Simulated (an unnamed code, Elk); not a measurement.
ScCu: levels with and without spin–orbit coupling

```yaml
crystal:
  lattice:
    - [3.24087, 0.00000, 0.00000]
    - [0.00000, 3.24087, 0.00000]
    - [0.00000, 0.00000, 3.24087]
  atoms:
    - { symbol: Sc, position: [0.50000, 0.50000, 0.50000] }
    - { symbol: Cu, position: [0.00000, 0.00000, 0.00000] }
```

Atom numbers follow the list: Sc1, Cu2.

The cell is the one relaxed in the Materials Project (mp-1169), not relaxed further here; entries there can be hypothetical.

All numbers are computed: DFT, PBE, all-electron APW+lo, Dirac cores, scalar-relativistic bands (Elk 11.2.3 with local patches); DFT, PBE, all-electron APW+lo, Dirac cores, scalar-relativistic bands with second-variational spin-orbit coupling (Elk 11.2.3 with local patches).

The runs use a Γ-centred 10×10×10 k mesh, Fermi–Dirac smearing of 0.0544 eV, R·Kmax = 8 on the mean sphere radius, lmax = 10, no spin polarisation; the unnamed code's LAPW agrees with Elk's plain run of this crystal in finding no gap (where the two part, Elk's levels and gaps are left out).

Levels between -4 and 3 eV, each run counted from its own valence-band top where it has a gap, else its Fermi level. Scalar levels are listed once for both spins; with the coupling every spinor state is counted. Levels near the edges of the range can cross them.

(1) At Γ (0.000, 0.000, 0.000) the scalar-relativistic levels are -3.84 (×2), -2.96 (×3), 0.55 (×2). What are they with spin–orbit coupling?

(2) At X (0.000, 0.500, 0.000) the scalar-relativistic levels are -3.42, -3.30, -3.08 (×2), -2.86, -2.06, 0.31, 1.42 (×2). What are they with spin–orbit coupling?

(3) At M (0.500, 0.500, 0.000) the scalar-relativistic levels are -3.92, -3.30 (×2), -2.62, -1.78, 0.14 (×2), 0.94, 2.57 (×2). What are they with spin–orbit coupling?

Answers

(1) -3.86 (×4), -3.01 (×4), -2.86 (×2), 0.56 (×4).

(2) -3.46 (×2), -3.30 (×2), -3.15 (×2), -3.03 (×2), -2.83 (×2), -2.05 (×2), 0.31 (×2), 1.41 (×2), 1.44 (×2).

(3) -3.94 (×2), -3.35 (×2), -3.26 (×2), -2.61 (×2), -1.77 (×2), 0.13 (×2), 0.15 (×2), 0.94 (×2), 2.57 (×4).

Wall times with 2 atoms in the input: unnamed code, 16 s, on one thread (processor not recorded). The unnamed code was a development build.
